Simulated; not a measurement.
NbAl3 under changes of volume

One of the cells (15.774 Å³/atom); the others are scaled copies at fixed shape and fractional positions:

```
Nb Al
1.0
    -1.91698    1.91698    4.29245
     1.91698   -1.91698    4.29245
     1.91698    1.91698   -4.29245
Nb Al
1 3
Cartesian
  0.0000 0.0000 0.0000
  1.9170 0.0000 2.1462
  0.0000 1.9170 2.1462
  0.0000 0.0000 4.2925
```

The cell comes from a database or a generator and needn't be the stable form of this composition.

| Quantity | Value |
| --- | --- |
| Program | unnamed code |
| Functional | LDA |
| Potentials or basis | built-in PAW |
| Cutoff | 420 eV (not typed: the program's choice for these potentials) |
| k mesh | 10 × 10 × 10 |
| Occupations | fermi-dirac, width 0.05 eV |
| Spin | no spin polarisation |

```tsv
volume (Å³/atom)	energy over the lowest point (meV/atom)	pressure (GPa)
14.828	?	?
15.143	0.00	1.5
15.459	0.00	-1.4
15.774	5.35	-4.0
16.089	15.53	-6.3
16.405	30.04	-8.4
16.720	48.46	-10.3
```

Q: What does the run at 14.828 Å³/atom give?

A: Energy over the lowest point 5.94 meV/atom; pressure 4.7 GPa.

Worked out: A Birch-Murnaghan fit of order 3 (a polynomial in V^(-2/3)) to the other rows has its minimum at 15.30 Å³/atom with B0 = V·E''(V) = 139 GPa and B' = 4.1 at fixed shape and positions, which overstates the stiffness. It gives 5.94 meV/atom at 14.828 Å³/atom, against the run's 5.94, and -dE/dV = 4.6 GPa, against 4.7.

Energies are extrapolated to zero smearing.

Caveats: the PAW data sets come from PBE, with cores solved anew for the run's functional, which leaves a small shift of forces and pressure.

Cost: 7 timed runs behind this (LDA single point; inputs of 4 atoms) took 4.7 to 7.3 s of wall time each (median 6.5 s), on one thread of Intel Xeon at 2.3 GHz. Launch command: `dft run input.yaml --threads 1 --pin off --max-ram 3584MiB --backend cpu --events-out ev --progress --plain --runs-dir out`. The hosts were shared, and the program was a development build.
